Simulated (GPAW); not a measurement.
# Al2O3 (R3m) in GPAW: single point with PBE

Aim: the single point of Al2O3 with PBE.

Program: GPAW 26.7.0. These are calculated values, not measurements. Logs are shortened: lines on timing, memory, paths and dates and some standing lists are left out, and cuts for length are marked. The log counts tension as positive stress, the text compression.

### Step 1. The structure

Symmetry: R3m, No. 160, trigonal system. The conventional cell has a = 3.002 Å, b = 3.002 Å, c = 17.300 Å, α = 90.00°, β = 90.00°, γ = 120.00°. Around Al (site symmetry 3m) lie 5 O at 1.73 to 1.96 Å. Al (site symmetry 3m) has 6 O at 1.96 to 1.98 Å as nearest neighbours. Around O (site symmetry 3m) lie 4 Al at 1.96 Å. Around O (site symmetry 3m) lie 4 Al at 1.92 to 1.98 Å. O (site symmetry 3m) is surrounded by 3 Al at 1.73 Å.

Measurements of this composition are mostly on another form, of space group No. 167.

### Step 2. Single point, PBE

The input, run.py:

```python
from ase.dft.bandgap import bandgap
from ase.io import read, write
from ase.units import GPa
from gpaw import GPAW, PW

atoms = read('Al2O3.xyz')

calc = GPAW(mode=PW(550),
            xc='PBE',
            kpts={'size': (8, 8, 8), 'gamma': True},
            occupations={'name': 'fermi-dirac', 'width': 0.05},
            nbands=24,
            maxiter=120,
            txt='gpaw.txt')
atoms.calc = calc
energy = atoms.get_potential_energy()
forces = atoms.get_forces()
stress = atoms.get_stress()
calc.write('gs.gpw')
write('result.traj', atoms)
print(f'Energy: {energy:.6f} eV')
print('Forces (eV/A):')
print(forces.round(4))
print('Stress (GPa):', (stress / GPa).round(3))
print('Fermi level:', round(calc.get_fermi_level(), 4), 'eV')
print(f'Gap: {bandgap(calc)[0]:.4f} eV, direct: {bandgap(calc, direct=True)[0]:.4f} eV')
```

The input, Al2O3.xyz:

```xyz
5
Lattice="1.5008432480 0.8665122532 5.7667137800 -1.5008432480 0.8665122532 5.7667137800 0.0000000000 -1.7330245065 5.7667137800" Properties=species:S:1:pos:R:3 pbc="T T T"
Al     0.0000000000      0.0000000000      5.3066386076
Al     0.0000000000     -0.0000000001     13.9622742140
O      0.0000000000      0.0000000000      3.3474875616
O      0.0000000000      0.0000000000      7.2293116136
O      0.0000000000     -0.0000000001     16.8127515511
```

Potentials or basis: GPAW PAW data sets (gpaw-data 1.2.1), pw.

The run is started by

```bash
> OMP_NUM_THREADS=1 python run.py
```

gpaw.txt:

```text
__  _  _
 | _ |_)|_||  |
 |__||  | ||/\| - 26.7.0

Input parameters:
  mode=PW(ecut=550.0),
  kpts=MonkhorstPack(size=(8, 8, 8), gamma=True),
  maxiter=120,
  nbands=24,
  occupations=Occupations(name='fermi-dirac', width=0.05),
  xc=XC(name='PBE')

Diagonalizing LCAO Hamiltonian
Converting LCAO to pw mode

       O

       Al

       O

       Al

       O

Atoms  # Å, Bohr magnetons
|   | symbol |        x |         y |         z |    initial magnetic moments |
|---|--------|----------|-----------|-----------|-----------------------------|
| 0 |     Al | 0.000000 |  0.000000 |  5.306639 | ( 0.0000,  0.0000,  0.0000) |
| 1 |     Al | 0.000000 | -0.000000 | 13.962274 | ( 0.0000,  0.0000,  0.0000) |
| 2 |      O | 0.000000 |  0.000000 |  3.347488 | ( 0.0000,  0.0000,  0.0000) |
| 3 |      O | 0.000000 |  0.000000 |  7.229312 | ( 0.0000,  0.0000,  0.0000) |
| 4 |      O | 0.000000 | -0.000000 | 16.812752 | ( 0.0000,  0.0000,  0.0000) |

Unit cell  # Å
| periodic |         x |         y |        z |  lengths |    angles |
|----------|-----------|-----------|----------|----------|-----------|
|      yes |  1.500843 |  0.866512 | 5.766714 | 6.021492 | 28.866005 |
|      yes | -1.500843 |  0.866512 | 5.766714 | 6.021492 | 28.866005 |
|      yes |  0.000000 | -1.733025 | 5.766714 | 6.021492 | 28.866005 |

Number of symmetries: 6
Symmetry operations  # r_c * U_cc + t_c -> r_c
|   | kind |            matrix            |
|---|------|------------------------------|
| 0 |  E   |  1, 0, 0,  0, 1, 0,  0, 0, 1 |
| 1 |  σ   |  1, 0, 0,  0, 0, 1,  0, 1, 0 |
| 2 |  σ   |  0, 1, 0,  1, 0, 0,  0, 0, 1 |
| 3 |  C3  |  0, 1, 0,  0, 0, 1,  1, 0, 0 |
| 4 |  C3  |  0, 0, 1,  1, 0, 0,  0, 1, 0 |
| 5 |  σ   |  0, 0, 1,  0, 1, 0,  1, 0, 0 |

BZ-sampling:
  Number of BZ points: 512
  Number of IBZ points: 65

  Monkhorst-Pack size: [8, 8, 8]
  Monkhorst-Pack shift: [0.0625, 0.0625, 0.0625]

K-points  # in reciprocal-cell coordinates
|     |                                coordinates |     weight |
|-----|--------------------------------------------|------------|
|   0 | (  0.00000000,   0.00000000,   0.00000000) | 0.00195312 |
|   1 | (  0.12500000,   0.00000000,  -0.12500000) | 0.01171875 |
|   2 | (  0.12500000,   0.00000000,   0.00000000) | 0.01171875 |
|   3 | (  0.12500000,   0.12500000,  -0.12500000) | 0.01171875 |
|   4 | (  0.12500000,   0.12500000,   0.00000000) | 0.01171875 |
|   5 | (  0.12500000,   0.12500000,   0.12500000) | 0.00390625 |
|   6 | (  0.25000000,  -0.12500000,  -0.12500000) | 0.01171875 |
|   7 | (  0.25000000,   0.00000000,  -0.25000000) | 0.01171875 |
|   8 | (  0.25000000,   0.00000000,  -0.12500000) | 0.02343750 |
|   9 | (  0.25000000,   0.00000000,   0.00000000) | 0.01171875 |
| ... |                                            |            |
|  64 | (  0.50000000,   0.50000000,   0.50000000) | 0.00195312 |

Plane wave coefficients: 1332
Cutoff: 550.0 eV

Spin-components: 1 (collinear spins)
Bands:           24
Projectors:      25
Spin-degeneracy: 2
Datatype:        complex128

Parallelization:
  kpt:    1
  domain: 1
  band:   1

Density:
  Valence electrons: 24.0
  Components: 1
  Grid points: [35 35 35]
  Charge: 0.0  # |e|

Potential:
  Grid points: [35 35 35]

species:
  Al:
    name:    Aluminium
    Z:       13.0
    valence: 3
    core:    10
    charge:  0.0  # [|e|]
    compensation charges:
      type: gauss
      rc: 0.34  # [Å]
      lmax: 2
    cutoffs:
      filter: 1.91  # [Å]
      core: 2.36  # [Å]
    projectors
    | kind |    occ | energy [eV] | rcut [Å] |
    |------|--------|-------------|----------|
    |   3s |  2.000 |      -7.753 |    1.085 |
    |   3p |  1.000 |      -2.712 |    1.085 |
    |    s |        |      19.459 |    1.085 |
    |    p |        |      24.499 |    1.085 |
    |    d |        |       0.000 |    1.085 |

    Using partial waves for Al as LCAO basis

  O:
    name:    Oxygen
    Z:       8.0
    valence: 6
    core:    2
    charge:  0.0  # [|e|]
    compensation charges:
      type: gauss
      rc: 0.21  # [Å]
      lmax: 2
    cutoffs:
      filter: 1.17  # [Å]
      core: 0.83  # [Å]
    projectors
    | kind |    occ | energy [eV] | rcut [Å] |
    |------|--------|-------------|----------|
    |   2s |  2.000 |     -23.961 |    0.688 |
    |   2p |  4.000 |      -9.029 |    0.598 |
    |    s |        |       3.251 |    0.688 |
    |    p |        |      18.182 |    0.598 |
    |    d |        |       0.000 |    0.619 |

    Using partial waves for O as LCAO basis

Reference energy: -19329.403433  # eV

eigensolver:
  PPCG
  Converge bands: occupied
  niter=2

density mixing:
  MSR1-Mixer
  Pratt-step length: 0.05
  Maximum mixing coefficient: 0.75
  Old densities: 10
  SVD Regularization: 0.005
  Good broyden scale: 1.0
  Trust region scale: 1.0
  Backstep threshold: 4.0
  History deletion threshold: 6.0
  Fourier metric: weight=20.0, sigma=0.015

occupation numbers:
  Fermi-Dirac:
    width: 0.0500  # eV

poisson solver:
  ecut: 4400.0  # eV

xc functional:
  name: PBE with 2 nearest neighbor stencil

convergence criteria:
- Maximum [total energy] change in last 3 cyles: 0.0005 eV / valence electron
- Maximum integral of absolute [dens]ity change: 0.0001 electrons / valence electron
- Maximum integral of absolute [eigenst]ate change: 4e-08 eV^2 / valence electron
maximum number of iterations: 120

SCF iterations
|iter     | |      energy | eigst |  dens |
|---------|-|-------------|-------|-------|
|iter:   1| |  -40.609910 | -0.19 |       |
|iter:   2| |  -39.616937 | -2.27 | -0.70 |
|iter:   3| |  -36.693318 | -1.17 | -0.75 |
|iter:   4| |  -36.733868 | -3.25 | -1.34 |
|iter:   5| |  -36.755876 | -3.46 | -1.64 |
|iter:   6| |  -36.756129 | -5.35 | -2.76 |
|iter:   7| |  -36.756166c| -6.16 | -3.19 |
|iter:   8| |  -36.756163c| -7.08 | -3.90 |
|iter:   9| |  -36.756164c| -7.50c| -4.44c|

Converged in 9 steps
Energy contributions relative to reference atoms: (reference = -19329.403433)

Energy contributions:
  Kinetic:          41.910192
  Coulomb:         -36.220526
  Zero:              0.275118
  External:          0.000000
  Xc:              -42.720948
  Entropy:          -0.000000
  Spinorbit:         0.000000
  ----------------------------
  Free energy:     -36.756164
  Extrapolated:    -36.756164

dipole moment: (-0.000000, 0.000000, 39.877286)  # |e|*Ang

Fermi level: 7.344
Eigenvalues  # (at kpt = [0.000, 0.000, 0.000])
| band index |      eig [eV] | occ [0-2] |
|------------|---------------|-----------|
|          0 |       -13.417 |     2.000 |
|        ... |               |           |
|          4 |         1.967 |     2.000 |
|          5 |         2.551 |     2.000 |
|          6 |         2.551 |     2.000 |
|          7 |         4.540 |     2.000 |
|          8 |         4.540 |     2.000 |
|          9 |         5.433 |     2.000 |
[... 8 lines left out ...]
|         18 |        20.461 |     0.000 |
|         19 |        20.461 |     0.000 |
|        ... |               |           |
|         23 |        25.657 |     0.000 |

Gap: 4.294 eV
Transition (v -> c):
  (s=0, k=0, n=11, [0.00, 0.00, 0.00]) -> (s=0, k=0, n=12, [0.00, 0.00, 0.00])
No difference between direct/indirect transitions

Forces  # eV/Ang
|        x |        y |        z |
|----------|----------|----------|
| -0.00000 | -0.00000 |  0.00268 |  # Al   0
|  0.00000 |  0.00000 | -0.03053 |  # Al   1
| -0.00000 | -0.00000 |  0.09007 |  # O    2
|  0.00000 |  0.00000 | -0.04498 |  # O    3
| -0.00000 |  0.00000 | -0.02797 |  # O    4

Stress tensor  # eV/Ang^3
|         x |        y |         z |
|-----------|----------|-----------|
|  0.006666 | 0.000000 | -0.000000 |
|  0.000000 | 0.006666 |  0.000000 |
| -0.000000 | 0.000000 |  0.025243 |

# Writing to gs.gpw (mode='')
```

stdout:

```text
<dir> UserWarning: The angles between your unit-cell vectors are 28.9, 28.9 and 28.9 degrees.  Results may be wrong!  Please Niggli-reduce your unit-cell so that the angles are closer to 90 degrees:

  from ase.build import niggli_reduce
  niggli_reduce(atoms)

  warnings.warn(
Energy: -36.756164 eV
Forces (eV/A):
[[-0.     -0.      0.0027]
 [ 0.      0.     -0.0305]
 [-0.     -0.      0.0901]
 [ 0.      0.     -0.045 ]
 [-0.      0.     -0.028 ]]
Stress (GPa): [ 1.068  1.068  4.044  0.    -0.     0.   ]
Fermi level: 7.3438 eV
Gap: 4.2945 eV, direct: 4.2945 eV
```

Wall time 2.2 min (1 thread of Arm Neoverse V1, shared host); peak memory 0.25 GiB.

These settings aren't checked as converged: the numbers below hold their error.

Results:

```yaml
Free_energy: -36.7562 eV
Pressure: -2.1 GPa
Largest_force: 0.090 eV/Å
Band_gap_on_the_k_mesh: 4.29 eV, direct
```

Caveat: the cutoff is short for stress and forces, so pressures can be off by a GPa or more; the program warned that so skewed a cell can give wrong results.
